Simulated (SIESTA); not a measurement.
**CuO (Tenorite) under changes of volume**

One of the cells (10.338 Å³/atom); the others are scaled copies at fixed shape and fractional positions:

```
Cu O
1.0
     2.35736   -1.72263    0.00000
     2.35736    1.72263    0.00000
    -0.85566    0.00000    5.09137
Cu O
2 2
Direct
  0.50000 0.00000 0.50000
  0.00000 0.50000 0.00000
  0.41840 0.58160 0.75000
  0.58160 0.41840 0.25000
```

- Program: SIESTA 5.4.2
- Functional: PBE
- Potentials or basis: PseudoDojo 0.4 standard (PBE files)
- Basis: DZP (energy shift 0.003 Ry; two zetas on semicore shells)
- Grid cutoff: 800 Ry
- Energy shift: 0.003 Ry
- k mesh: 10 × 10 × 5
- Occupations: fermi-dirac, width 0.05 eV
- Spin: no spin polarisation

| volume (Å³/atom) | energy over the lowest point (meV/atom) | pressure (GPa) | largest force (eV/Å) |
| --- | --- | --- | --- |
| 9.527 | ? | ? | ? |
| 9.730 | 36.69 | 15.6 | 0.046 |
| 9.932 | 19.95 | 11.0 | 0.029 |
| 10.338 | 2.21 | 3.4 | 0.159 |
| 10.540 | 0.00 | 0.2 | 0.218 |
| 10.743 | 1.70 | -2.7 | 0.270 |

Task: What does the run at 9.527 Å³/atom give?

Result: Energy over the lowest point 59.41 meV/atom; pressure 20.5 GPa; largest force 0.127 eV/Å.

Worked out: A Birch-Murnaghan fit of order 3 (a polynomial in V^(-2/3)) to the other rows has its minimum at 10.55 Å³/atom with B0 = V·E''(V) = 156 GPa and B' = 5.3 at fixed shape and positions, which overstates the stiffness. It gives 59.67 meV/atom at 9.527 Å³/atom, against the run's 59.41, and -dE/dV = 20.8 GPa, against 20.5.

Energies are extrapolated to zero smearing.

Caveats: short orbitals over semicore shells can move pressures by several GPa; the basis of atomic orbitals isn't converged, which shifts pressures, moduli and gaps; the run has no spin polarisation.

Timing: 6 timed runs behind this (PBE single point; inputs of 4 atoms) needed 56 to 65 s of wall time each (median 61 s), on one thread of Arm Neoverse V1. Launch command of the longest: `siesta CuO.fdf > CuO.out 2>&1`. The hosts were shared with other jobs.
